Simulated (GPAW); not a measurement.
FePbO3:

```
Pb Fe O
1.0
     3.94754    0.00000    0.00000
     0.00000    3.94754    0.00000
     0.00000    0.00000    3.94754
Pb Fe O
1 1 3
Direct
  0.00000 0.00000 0.00000
  0.50000 0.50000 0.50000
  0.00000 0.50000 0.50000
  0.50000 0.00000 0.50000
  0.50000 0.50000 0.00000
```

Measurements of this composition are mostly on another form, of space group No. 63.

Base run:

* Program: GPAW 26.7.0
* Functional: PBEsol
* Potentials or basis: PAW data sets generated in the run's folder for this functional
* Cutoff: 800 eV
* Basis: pw
* k mesh: 6 × 6 × 6
* Occupations: fermi-dirac, width 0.05 eV
* Spin: collinear spin, ferromagnetic start
* Starting moments: [0.0, 3.0, 0.0, 0.0, 0.0] μB
* Hubbard terms: Fe d U = 2 eV

Its results: pressure -9.3 GPa; net moment 4.07 μB per cell; site moments Pb +0.02; Fe +3.53; O +0.09 μB.

The run is repeated on the same cell with these changes: hubbard terms from Fe d U = 2 eV to Fe d U = 6 eV. What comes out?

Pressure -4.4 GPa; net moment 4.38 μB per cell; site moments Pb -0.01; Fe +4.13; O +0.04 μB.

Caveats: a cell with one magnetic atom can't hold antiferromagnetic order, which such compounds often take.

Not every run made on this cell is shown here.

Cost: of two timed runs behind this (PBEsol+U band structure; inputs of 5 atoms), the shorter took 7.6 min of wall time and the longer 7.8 min, on one thread of Arm Neoverse V1. The hosts were shared with other jobs.
